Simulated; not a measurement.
# ReS2: competing structures

Theory: DFT PBE, scalar-relativistic, plane waves, PAW. Settings: cutoff 420 eV, Γ-centred meshes no coarser than 0.19 Å⁻¹ for metals and 0.3 Å⁻¹ for insulators (2π included), Gaussian smearing.

All energies are static (0 K, no zero-point motion). The comparison covers the computed candidates alone. For metals, differences of a few meV/atom aren't resolved. No dispersion correction is applied, so the spacing between layers, chains or molecules is poorly fixed, and with it the volume and density (ReS2 P-1). Spin–orbit coupling is left out. No run with spin kept a moment.

```json
{"#": "1", "started from": "database cell", "space group": "P-1 (No. 2)", "atoms": "12", "V (Å³/atom)": "22.1", "ΔE (meV/atom)": "0", "gap on mesh (eV)": "1.36"}
{"#": "2", "started from": "beta-cristobalite type", "space group": "Fd-3m (No. 227)", "atoms": "6", "V (Å³/atom)": "42.8", "ΔE (meV/atom)": "659", "gap on mesh (eV)": "0.00"}
{"#": "3", "started from": "cubic Laves (C15) type", "space group": "Fd-3m (No. 227)", "atoms": "6", "V (Å³/atom)": "14.4", "ΔE (meV/atom)": "2415", "gap on mesh (eV)": "0.00"}
```

The lowest structure: Space group P-1 (No. 2), triclinic, a = 6.407 Å, b = 6.512 Å, c = 7.564 Å, α = 92.2°, β = 103.0°, γ = 118.8°. Around Re on Wyckoff site i (2 atoms of the primitive cell) lie 6 S at 2.33–2.52 Å and 3 Re at 2.81–2.91 Å; Re on Wyckoff site i (2 atoms of the primitive cell) has 6 S at 2.36–2.48 Å and 3 Re at 2.72–2.82 Å; around S on Wyckoff site i (2 atoms of the primitive cell) lie 3 Re at 2.45–2.48 Å; S on Wyckoff site i (2 atoms of the primitive cell) has 3 Re at 2.33–2.43 Å; S on Wyckoff site i (2 atoms of the primitive cell) has 3 Re at 2.38–2.52 Å. Its energy against the elements is -0.584 eV/atom. The zero of energy is the lowest elemental structures computed at the same level; no fitted shifts are applied.

```
Re S
1.0
     6.40709    0.00000    0.00000
    -3.14122    5.70418    0.00000
    -1.70006   -1.26970    7.25984
Re S
4 8
Direct
  0.94153 0.68947 0.50761
  0.05847 0.31053 0.49239
  0.51236 0.71418 0.50193
  0.48764 0.28582 0.49807
  0.74450 0.13233 0.66294
  0.73598 0.34840 0.28380
  0.21606 0.10775 0.68639
  0.26445 0.38728 0.25905
  0.73555 0.61272 0.74095
  0.78394 0.89225 0.31361
  0.25550 0.86767 0.33706
  0.26402 0.65160 0.71620
```

The second: Space group Fd-3m (No. 227), cubic, a = 10.092 Å. Around Re lie 4 S at 2.18 Å; S has 2 Re at 2.18 Å.

Run times: 7 of the runs behind this (inputs of 2 to 32 atoms) took 9.5 s to 1.8 min of wall time each (median 54 s), on 1 to 10 threads of various AMD EPYC and Intel Xeon processors (where recorded). Some hosts were shared, and the program was a development build.
